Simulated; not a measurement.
CaZn:

```
Zn Ca
1.0
     3.91817    0.00000    0.00000
    -1.95909    3.39323    0.00000
     0.00000    0.00000    4.33063
Zn Ca
1 1
Direct
  0.66667 0.33333 0.50000
  0.00000 0.00000 0.00000
```

The cell comes from a database or a generator and needn't be the stable form of this composition.

Below is the output of the program for this cell. Logs are shortened: lines on timing, memory, paths and dates and some standing lists are left out, and cuts for length are marked.

```text
Warning: RAYON_NUM_THREADS=2 ignored (pool sized by the plan → 2); use --threads N
Engine: dft, aarch64-unknown-linux-gnu
Pseudopotentials: kind: paw
Pseudopotential: Zn, paw, valence charge 12, recommended cutoff 500 eV (meta_gga), Zn.paw
Pseudopotential: Ca, paw, valence charge 10, recommended cutoff 500 eV (meta_gga), Ca.paw
Functional definition: r2SCAN
  parameter k0 = 0.174
  parameter k1 = 0.065
  parameter a1 = 4.9479
  exchange = r2scan_x(k0 = k0, k1 = k1, a1 = a1)
  correlation = r2scan_c
Crystal: 2 atoms, lattice volume = 57.577 Å³
Basis set: ecut = 500 eV, 1473 PW (Γ), exchange–correlation on 120×120×128 points (64 copies of the dense FFT grid, shifted against one another)
Bands: 15, of which v1, the nominal top of the filled ones, is band 11 counted from 1 (10 counted from 0)
Symmetry: 12 space group operations
Space group: P-6m2 (ITA 187), of the structure as read, at distance tolerance 3.9e-5 Å
k-points: 40 of 384 (time reversal used)
Non-local potential: Zn, projectors of the file, l = 0: 2, l = 1: 2, l = 2: 3, l = 3: 1
Non-local potential: Ca, projectors of the file, l = 0: 3, l = 1: 2, l = 2: 2
PAW form: soft (Blöchl's): semilocal exchange-correlation on the pseudo side does not see the compensation charge
PAW frozen core: Zn, regenerated for the run's functional (the file was generated under x = pbe(κ = 0.804, μ = 0.2195149727645171), c = pbe(β = 0.06672455060314922))
PAW frozen core: Ca, regenerated for the run's functional (the file was generated under x = pbe(κ = 0.804, μ = 0.2195149727645171), c = pbe(β = 0.06672455060314922))
PAW one-centre angular grid: Zn, 590 points (default); XC on 261 of its mesh's 2673 points in the sphere
PAW one-centre angular grid: Ca, 302 points (default); XC on 160 Gauss nodes
Initial density: superposition of atomic densities (neutral atoms: chi_scale 0, normalization atom), corrected by the library's trained network
Initial wavefunctions: pseudopotential atomic-orbital guess
Functional: x = r2scan, c = r2scan; τ floored in thin density (d = 2e-4 eV/Å³)
SCF iter   1: F=—  HF=-5147.312063 eV  |F-HF|=—  |Δ(HF+E_count)|=         —  Δρ=1.19e-2  dr2=5.65e-2  dr2_τ=2.05e-3  ethr=1.77e-3  ⟨swp⟩=6.2  Hψ=3590  notcnv=0
[... 164 lines left out ...]
SCF converged after 8 iterations
Free energy (F): -5145.597248 eV
Harris-Foulkes:  -5145.597248 eV  (|F-HF|=1.82e-12)
Internal energy: -5145.589837 eV  (E = F + TS)
E sigma→0 (E₀):  -5145.593543 eV
Entropy (-TS):   -0.007411 eV (-3.705 meV/atom)
Fermi energy:    12.514618 eV
--- Per-component energies (eV) ---
  E_band       = -31.220689
  E_kinetic    = 419.700303
  E_local      = -2129.109983  (includes V_loc(G=0)·N_el)
  E_nonlocal   = 675.657632
  E_hartree    = 850.933212
  E_xc         = -265.096528
  E_vxc        = -254.228218  (∫ρ·V_xc dr)
  E_paw        = -2707.282966  (= ΣΔE_a)
  E_vpaw       = -460.231852  (= ΣTr[D̂ρ^β])
  E_aug_tail   = -0.000041  (compensation charges beyond the density's cutoff)
  E_vtau       = 15.125037  (kinetic-family band-sum trace: ∫τ·v_τ [+ j·A + Jᵃ·Aᵃ] dr)
  E_ewald      = -1989.988183
  E_core_change = -0.403284  (= ΣΔE_core)
  E_smearing   = -0.007411  (= −TS)
  E_closure    = -0.000000  (closes the sum)
  Σ components = -5145.597248   (vs F -5145.597248, Δ=0.00e0)
--- Forces (eV/Å), atoms counted from 1 ---
  atom   1  Zn     0.00000000     0.00000000     0.00000000
  atom   2  Ca     0.00000000    -0.00000000     0.00000000
  max |Σ_I F_I| component: 9.25e-17 eV/Å
--- Stress (GPa, compression-positive) ---
       29.957634       0.000000       0.000000
        0.000000      29.957634       0.000000
        0.000000       0.000000      29.987791
  P = ⅓ Tr σ = 29.9677 GPa (299.677 kbar)
--- Band table (eV; the first three rows and the last of 40) ---
  k-point 0: bands = ["-30.0326", "-10.1486", "-9.3526", "-9.3526", "3.7804", "4.8060", "4.9718", "4.9718", "5.2181", "5.2181", "12.2314", "12.3760", "16.2593", "16.2593", "19.3134"]
  k-point 1: bands = ["-30.0321", "-10.1651", "-9.3525", "-9.3525", "3.9383", "4.9054", "4.9699", "4.9699", "5.2185", "5.2185", "10.8720", "13.3507", "16.2841", "16.2841", "19.2790"]
  k-point 2: bands = ["-30.0313", "-10.1979", "-9.3524", "-9.3524", "4.1940", "4.9661", "4.9661", "5.2191", "5.2191", "5.2932", "9.4257", "13.9120", "16.3353", "16.3353", "19.2093"]
  k-point 39: bands = ["-29.6019", "-10.8748", "-10.3745", "-9.7196", "4.8009", "4.8435", "4.9670", "5.0083", "5.1636", "10.6815", "12.0648", "13.3345", "14.7725", "14.8937", "17.5438"]
--- Relaxed structure (12 steps of the walk, 12 accepted, 1 SCFs on fresh bases) ---
  F+E_penalty+E_count = -5145.59724849 eV   max|allowed force component| = 4.626e-17 eV/Å   (the final SCF, on the basis selected at the relaxed cell)
  cell:  # Å, volume = 32.6524 Å³
    - [2.8581855672721987, -3.119864822609978e-33, 0.0]
    - [-1.4290927836360994, 2.4752613099877605, 0.0]
    - [0.0, 0.0, 4.615344286309621]
  atoms:
    - { symbol: Zn, position: [0.6666666666666666, 0.3333333333333333, 0.5] }
    - { symbol: Ca, position: [-2.775557561562891e-17, 6.806221888852176e-33, 0.0] }
```

Task: Write the input and the command behind it.

Result: Relaxation of cell and atoms with r2SCAN, no spin polarisation. The files as run (others can give the same):

input.yaml
```yaml
crystal:
  lattice:
    - [3.918170211, 0.0, 0.0]
    - [-1.9590851055, 3.3932349391, 0.0]
    - [0.0, 0.0, 4.330628]
  atoms:
    - { symbol: Zn, position: [0.6666666667, 0.3333333333, 0.5] }
    - { symbol: Ca, position: [0.0, 0.0, 0.0] }
hamiltonian:
  xc: r2scan
  pseudopotentials: { kind: paw }
kpoints:
  mp_grid: { grid: [8, 8, 6] }
scf:
  occupations: { method: fermi_dirac, width: 0.05 }
output:
  forces: true
  stress: true
  eigenvalues: true
relax:
  f_tol: 0.01
  max_steps: 40
  cell: { stress_tol: 0.05, p_target: 30.0 }
```

Potentials or basis: built-in PAW.
Run with:
```sh
$ dft run input.yaml --threads 2 --pin off --max-ram 5632MiB --backend cpu --events-out ev --progress --plain --runs-dir out
```

Caveat: the volume moved by over 15 %; the plane-wave basis is chosen anew once the cell has moved, so the energies of steps on either side of that aren't comparable; the PAW data sets come from PBE, with cores solved anew for the run's functional, which leaves a small shift of forces and pressure.

Time and hardware: the r2SCAN cell relaxation behind this (2 atoms in its input) took 71 s on 2 threads of Arm Neoverse V1, with a peak memory of 0.49 GiB. The host was shared with other jobs. The program was a development build.
